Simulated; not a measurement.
GdSe2 under changes of volume

One of the cells (23.415 Å³/atom); the others are scaled copies at fixed shape and fractional positions:

```xyz
6
Lattice="4.0907 0.0000 0.0000 0.0000 4.0907 0.0000 0.0000 0.0000 8.3954" Properties=species:S:1:pos:R:3 pbc="T T T"
Gd    2.0454    0.0000    2.2999
Gd    0.0000    2.0454    6.0955
Se    2.0454    0.0000    5.3006
Se    0.0000    2.0454    3.0948
Se    2.0454    2.0454    0.0000
Se    0.0000    0.0000    0.0000
```

The cell comes from a database or a generator and needn't be the stable form of this composition.

- Program: an electronic-structure code
- Functional: PBE
- Potentials or basis: built-in PAW
- Cutoff: 420 eV (not typed: the program's choice for these potentials)
- k mesh: 7 × 7 × 3
- Occupations: fermi-dirac, width 0.05 eV
- Spin: collinear spin, ferromagnetic start
- Starting moments: [7.0, 7.0, 0.0, 0.0, 0.0, 0.0] μB

```csv
volume (Å³/atom),energy over the lowest point (meV/atom),pressure (GPa),moment (μB per cell),largest force (eV/Å)
22.010,?,?,?,?
22.478,12.63,3.9,13.95,0.070
22.946,3.87,2.1,13.95,0.076
23.415,0.00,0.6,13.94,0.084
23.883,0.53,-0.9,13.94,0.093
24.351,5.01,-2.1,13.93,0.099
24.820,13.04,-3.3,13.93,0.106
```

Q: What does the run at 22.010 Å³/atom give?

A: Energy over the lowest point 26.75 meV/atom; pressure 5.8 GPa; moment 13.96 μB per cell; largest force 0.070 eV/Å.

Worked out: A Birch-Murnaghan fit of order 3 (a polynomial in V^(-2/3)) to the other rows has its minimum at 23.59 Å³/atom with B0 = V·E''(V) = 73 GPa and B' = 4.4 at fixed shape and positions, which overstates the stiffness. It gives 26.85 meV/atom at 22.010 Å³/atom, against the run's 26.75, and -dE/dV = 5.9 GPa, against 5.8. A straight line through the other rows of the moment, of slope -0.00976 μB per Å³/atom, extrapolates to 13.96 μB, against the run's 13.96.

Energies are extrapolated to zero smearing.

Caveats: without U or exact exchange the f levels are misplaced, which can shift volumes.

Timing: 7 timed runs behind this (PBE single point; inputs of 6 atoms) took 10 to 13 s of wall time each (median 12 s), on 2 threads of Intel Xeon Platinum 8581C (Emerald Rapids). Launch command: `dft run input.yaml --threads 2 --pin off --max-ram 5120MiB --backend cpu --events-out ev --progress --plain --runs-dir out`. The hosts were shared, so the times are rough. The program was a development build.
